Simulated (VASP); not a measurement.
BaZnAsF:

```xyz
8
Lattice="4.2992 0.0000 0.0000 0.0000 4.2992 0.0000 0.0000 0.0000 9.6217" Properties=species:S:1:pos:R:3 pbc="T T T"
Ba    0.0000    2.1496    8.0388
Ba    2.1496    0.0000    1.5829
Zn    2.1496    2.1496    4.8108
Zn    0.0000    0.0000    4.8108
As    0.0000    2.1496    3.3040
As    2.1496    0.0000    6.3177
F     2.1496    2.1496    0.0000
F     0.0000    0.0000    0.0000
```

The cell is a database's computed one.

| Quantity | Value |
| --- | --- |
| Program | VASP 6.6.1 |
| Task | relaxation of cell and atoms |
| Functional | LDA |
| Potentials or basis | VASP PAW LDA potentials, release 64 (Ba_sv, Zn, As, F) |
| Cutoff | 600 eV |
| k mesh | 8 × 8 × 4 |
| Occupations | gaussian, width 0.03 eV |
| Spin | no spin polarisation |

At the start: pressure -5.5 GPa; volume 22.23 Å³/atom.

Q: Where does the relaxation end?

A: Over 6 steps the energy falls by 37.4 meV/atom and the volume is 20.22 Å³/atom (-9.1 %); space group P4/nmm (No. 129, to 0.05 Å).

Step by step:
| step | energy change (eV) | largest force (eV/Å) | pressure (GPa) | volume (Å³) |
| --- | --- | --- | --- | --- |
| 1 | 0.0000 | 0.3879 | -5.48 | 177.84 |
| 2 | -0.2673 | 0.4005 | 1.82 | 158.98 |
| 3 | -0.2913 | 0.2097 | -0.11 | 162.83 |
| 4 | -0.2966 | 0.1156 | -0.08 | 162.34 |
| 5 | -0.2989 | 0.0185 | -0.02 | 161.65 |
| 6 | -0.2989 | 0.0076 | -0.01 | 161.73 |

Final structure:
```xyz
8
Lattice="4.1558 0.0000 0.0000 0.0000 4.1558 0.0000 0.0000 0.0000 9.3646" Properties=species:S:1:pos:R:3 pbc="T T T"
Ba    0.0000    2.0779    7.8157
Ba    2.0779    0.0000    1.5489
Zn    2.0779    2.0779    4.6823
Zn    0.0000    0.0000    4.6823
As    0.0000    2.0779    3.2143
As    2.0779    0.0000    6.1503
F     2.0779    2.0779    0.0000
F     0.0000    0.0000    0.0000
```

The LDA cell relaxation behind this (8 atoms in its input) took 11 min of wall time on 2 MPI ranks of AMD EPYC 9R14 (Zen 4). Command: `mpirun -np 2 vasp_std > vasp.out`. The host was shared, so the time is rough.
